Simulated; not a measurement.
CuNiAu under changes of volume

One of the cells (13.801 Å³/atom); the others are scaled copies at fixed shape and fractional positions:

```
CELL_PARAMETERS angstrom
2.74582 0.00000 0.00000
-1.37291 2.37795 0.00000
0.00000 0.00000 6.34098
ATOMIC_POSITIONS crystal
Au 0.33333 0.66667 0.99786
Cu 0.00000 0.00000 0.35092
Ni 0.66667 0.33333 0.65122
```

The cell comes from a database or a generator and needn't be the stable form of this composition.

```yaml
Program: an electronic-structure code
Functional: r2SCAN
Potentials_or_basis: built-in PAW
Cutoff: "500 eV (not typed: the program's choice for these potentials)"
k_mesh: 11 × 11 × 4
Occupations: fermi-dirac, width 0.05 eV
Spin: collinear spin, ferromagnetic start
Starting_moments: "[0.0, 0.6, 1.0] μB"
```

```tsv
volume (Å³/atom)	energy over the lowest point (meV/atom)	pressure (GPa)	moment (μB per cell)	largest force (eV/Å)
12.973	12.78	7.6	0.52	0.084
13.249	3.09	3.6	0.57	0.065
13.525	0.00	0.0	0.60	0.046
13.801	2.79	-3.1	0.61	0.047
14.077	?	?	?	?
14.353	23.00	-8.2	0.65	0.054
14.629	39.10	-10.2	0.67	0.065
```

**Question.** What does the run at 14.077 Å³/atom give?

**Answer.** Energy over the lowest point 10.68 meV/atom; pressure -5.8 GPa; moment 0.63 μB per cell; largest force 0.049 eV/Å.

Worked out: A Birch-Murnaghan fit of order 3 (a polynomial in V^(-2/3)) to the other rows has its minimum at 13.52 Å³/atom with B0 = V·E''(V) = 166 GPa and B' = 5.7 at fixed shape and positions, which overstates the stiffness. It gives 10.68 meV/atom at 14.077 Å³/atom, against the run's 10.68, and -dE/dV = -5.9 GPa, against -5.8. A parabola through the other rows of the moment, of slope 0.0661 μB per Å³/atom there, gives 0.64 μB, against the run's 0.63.

Energies are extrapolated to zero smearing.

Caveats: the magnetic or orbital state may not be the lowest; the PAW data sets come from PBE, with cores solved anew for the run's functional, which leaves a small shift of forces and pressure.

Run times: 7 timed runs behind this (r2SCAN single point; inputs of 3 atoms) took 35 to 44 s of wall time each (median 38 s), on 2 threads of AMD EPYC 7R13 (Zen 3). Launch command: `dft run input.yaml --threads 2 --pin off --max-ram 5632MiB --backend cpu --events-out ev --progress --plain --runs-dir out`. The hosts were shared, so the times are rough. The program was a development build.
